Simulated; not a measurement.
**YSi2 (C2/c): zero-pressure volume and bulk modulus with BLYP + D3(BJ)**

One table from this session's results is given with a row withheld; the runs are named, their logs left out.

Method: DFT BLYP + D3(BJ), scalar-relativistic, plane waves, PAW.

1 further run of the same task is left out (set aside as unsound or not needed). Runs told in other sessions of the task aren't counted.

### The system as given

It takes space group C2/c (No. 15, monoclinic). The conventional cell has a = 5.648 Å, b = 5.659 Å, c = 7.716 Å, α = 90.00°, β = 110.87°, γ = 90.00°. Around Si (site symmetry 1) lie 3 Si at 2.35 to 2.37 Å and 6 Y at 3.04 to 3.14 Å. Y (site symmetry 2) is surrounded by 12 Si at 3.04 to 3.14 Å.

Cell or atoms stand a little off a more symmetric structure (I4_1/amd at a tolerance of 0.3 Å), so results at this geometry aren't those of that ideal crystal.

As a file:

```
CELL_PARAMETERS angstrom
2.82401 -2.82941 -0.00571
2.82401 2.82941 -0.00571
-2.73461 0.00000 7.21472
ATOMIC_POSITIONS crystal
Si 0.04099 0.79158 0.58544
Si 0.95901 0.20842 0.41456
Si 0.20842 0.95901 0.91456
Si 0.79158 0.04099 0.08544
Y 0.62211 0.37789 0.75000
Y 0.37789 0.62211 0.25000
```

An earlier run on this cell at PBE gave 0.32 GPa at 19.201 Å³/atom (6×6×4 mesh), a metal on this mesh.

Set-up of the first run:

The input, input.yaml:

```yaml
crystal:
  lattice:
    - [2.8240126464, -2.8294128803, -0.0057116132]
    - [2.8240126464, 2.8294128803, -0.0057116132]
    - [-2.7346108231, 0.0, 7.214717708]
  atoms:
    - { symbol: Si, position: [0.0409944131, 0.7915761027, 0.5854397204] }
    - { symbol: Si, position: [0.9590055869, 0.2084238973, 0.4145602796] }
    - { symbol: Si, position: [0.2084238973, 0.9590055869, 0.9145602796] }
    - { symbol: Si, position: [0.7915761027, 0.0409944131, 0.0854397204] }
    - { symbol: "Y", position: [0.6221129892, 0.3778870108, 0.75] }
    - { symbol: "Y", position: [0.3778870108, 0.6221129892, 0.25] }
basis:
  ecutwfc: 420
  ecutrho_ratio: 4
kpoints:
  mp_grid: { grid: [6, 6, 4] }
hamiltonian:
  xc: blyp
  dispersion: d3bj
scf:
  occupations: { method: gaussian, width: 0.05 }
output:
  forces: true
  stress: true
  eigenvalues: true
relax:
  f_tol: 0.02
  max_steps: 40
  cell: { stress_tol: 0.2, fix: [volume] }
```

Command:

```sh
dft run input.yaml --threads 4 --pin off --max-ram 8192MiB --backend cpu --events-out ev --progress --plain --runs-dir out
```

Steps of the session up to this table: At the given cell; Stepping to 18.775 Å³/atom; Stepping to 18.460 Å³/atom; Volume × 0.98 of the new zero; Volume × 1.02 of the new zero; Volume × 0.96 of the new zero; Volume × 1.04 of the new zero.

One of the session's tables, all rows but one given; the rest of the session is left out.

It belongs to the step «Energy and pressure against volume». 

```
volume (Å³/atom)  energy (meV/atom)  pressure (GPa)
          17.721               9.47            4.25
          18.090               2.30            2.02
          18.460               0.00            0.03
          18.829                  ?               ?
          19.198               7.98           -3.31
```

Q: Estimate the row for volume (Å³/atom) = 18.829 from the others.

Worked estimate for «energy (meV/atom)». A straight line through the neighbours (18.460, 0.00) and (19.198, 7.98) gives 0.00 + (7.98 − 0.00) × (18.829 − 18.460) / (19.198 − 18.460) = 3.99; a parabola fitted to 3 rows on both sides gives 1.90.

As computed: energy (meV/atom): 2.05; pressure (GPa): -1.75. In «energy (meV/atom)» the line misses by +1.94 and the parabola by -0.15.

Run times: 8 of the runs behind this (inputs of 6 atoms) took 4.4 to 11 s of wall time each (median 6.3 s), on 4 threads of Arm Neoverse V2. Among them: PBE fixed-volume relaxation, 11 s. The hosts were shared with other jobs. The program was a development build.
